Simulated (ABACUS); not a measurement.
The system is P.

```
P
1.0
     1.64774   -5.46504    0.00000
     1.64774    5.46504    0.00000
     0.00000    0.00000    4.54364
P
4
Direct
  0.90414 0.09586 0.58882
  0.09586 0.90414 0.41118
  0.59586 0.40414 0.08882
  0.40414 0.59586 0.91118
```

```yaml
Program: ABACUS 3.10.1
Task: relaxation of cell and atoms
Functional: LDA-PW92
Potentials_or_basis: PseudoDojo NC SR 0.4.1 LDA stringent
Cutoff: 667 eV
Density_cutoff: 2667 eV
Basis: plane waves
k_mesh: 6 × 6 × 5
Occupations: fermi-dirac, width 0.05 eV
Spin: no spin polarisation
```

At the start: pressure -2.3 GPa; volume 20.46 Å³/atom.

Task: How do energy, volume and symmetry change on relaxing?

Result: Over 44 steps the energy falls by 36.1 meV/atom and the volume is 17.21 Å³/atom (-15.9 %); space group Cmce (No. 64, to 0.05 Å).

The path:
```tsv
step	energy change (eV)	largest force (eV/Å)	pressure (GPa)	volume (Å³)
1	0.0000	0.1691	-2.29	81.83
3	-0.0266	0.3686	0.41	78.64
5	-0.0730	0.3237	-0.50	74.90
7	-0.1016	0.1966	-0.40	73.22
9	-0.1145	0.3441	1.26	65.72
11	-0.1310	0.1144	-0.13	66.53
13	-0.1330	0.0511	0.71	66.48
15	-0.1345	0.0486	0.62	66.75
17	-0.1356	0.0597	0.05	67.13
19	-0.1366	0.0389	0.15	67.25
21	-0.1378	0.0466	0.12	67.45
23	-0.1398	0.0437	0.16	67.68
25	-0.1421	0.0390	-0.06	68.16
27	-0.1428	0.0192	0.42	68.06
29	-0.1435	0.0138	0.35	68.25
31	-0.1437	0.0199	0.05	68.44
33	-0.1439	0.0157	0.05	68.51
35	-0.1441	0.0119	0.05	68.59
37	-0.1442	0.0141	0.00	68.72
39	-0.1443	0.0088	0.08	68.74
41	-0.1444	0.0088	0.06	68.81
43	-0.1444	0.0053	0.02	68.84
44	-0.1444	0.0051	0.02	68.85
```

Final structure:
```
P
1.0
     1.66346   -5.04729    0.00000
     1.66346    5.04729    0.00000
     0.00000    0.00000    4.09996
P
4
Direct
  0.89318 0.10682 0.57038
  0.10682 0.89318 0.42962
  0.60682 0.39318 0.07038
  0.39318 0.60682 0.92962
```

Caveat: the volume moved by over 15 %.

Timing: the LDA-PW92 cell relaxation behind this (4 atoms in its input) took 4 min of wall time on 4 MPI ranks of Intel Xeon Platinum 8488C (Sapphire Rapids). The host was shared, so the time is rough.
